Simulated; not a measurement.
**Does relaxation matter for the field gradients of NbPO5?**

Start: an entry of the Crystallography Open Database (COD) (the cell was measured well above room temperature).

```cif
data_NbPO5
_symmetry_space_group_name_H-M 'P4/n:1'
_symmetry_Int_Tables_number 85
_cell_length_a 6.4038
_cell_length_b 6.4038
_cell_length_c 4.1175
_cell_angle_alpha 90.000
_cell_angle_beta 90.000
_cell_angle_gamma 90.000
loop_
_atom_site_label
_atom_site_type_symbol
_atom_site_symmetry_multiplicity
_atom_site_Wyckoff_symbol
_atom_site_fract_x
_atom_site_fract_y
_atom_site_fract_z
Nb Nb 2 c 0.5000 0.0000 0.7816
P P 2 b 0.5000 0.5000 0.5000
O5 O 2 c 0.5000 0.0000 0.2058
O7 O 8 g 0.0082 0.1945 0.2866
```

One atom of each set is listed.

All values are calculated (DFT, PBE, plane waves and PAW, scalar-relativistic, 420 eV cutoff, Γ-centred 4×4×6 k-points, Fermi–Dirac smearing 0.02 eV), not measured.

The largest force at the start is 0.65 eV/Å. Relaxing the ions at fixed cell moves them by 0.138 Å at most (atom 7, O) and 0.105 Å rms.

```
site  moved (Å)                         first shell before                          first shell after  V_zz before (10²¹ V/m²)  η before
  Nb      0.009                         5 O at 1.75–1.98 Å                         5 O at 1.76–1.99 Å                     1.69      0.00
   P      0.000                              4 O at 1.53 Å                              4 O at 1.54 Å                     1.23      0.00
  O5      0.027                             1 Nb at 1.75 Å                             1 Nb at 1.76 Å                    -0.58      0.00
  O7      0.138  1 P at 1.53 Å, 1 Nb at 1.98 Å, angle 153°  1 P at 1.54 Å, 1 Nb at 1.99 Å, angle 150°                     9.65      0.02
```

Question: How do the gradients change?

Answer: 

| site | V_zz after | η after | change of V_zz |
| --- | --- | --- | --- |
| Nb | 0.30 | 0.00 | -1.39 |
| P | 1.14 | 0.00 | -0.09 |
| O5 | -0.39 | 0.00 | +0.19 |
| O7 | 9.96 | 0.05 | +0.31 |

The largest change of V_zz is on Nb, from 1.69 to 0.30. In per cent, |V_zz| changes by -82 on Nb, -8 on P, -32 to +3 on O (all sites that start above 0.5).

Without spin–orbit coupling (the program notes it for Nb) the gradients can shift by some per cent, and by up to a factor of two, as the program warns.

Of two timed runs behind this (inputs of 14 atoms), the shorter took 24 s of wall time and the longer 1.7 min, on one thread of Arm Neoverse V2. Launch command: `dft run input.yaml --threads 1 --pin off --max-ram 2560MiB --backend cpu --events-out ev --progress --plain --runs-dir out`. The hosts were shared with other jobs. The program was a development build.
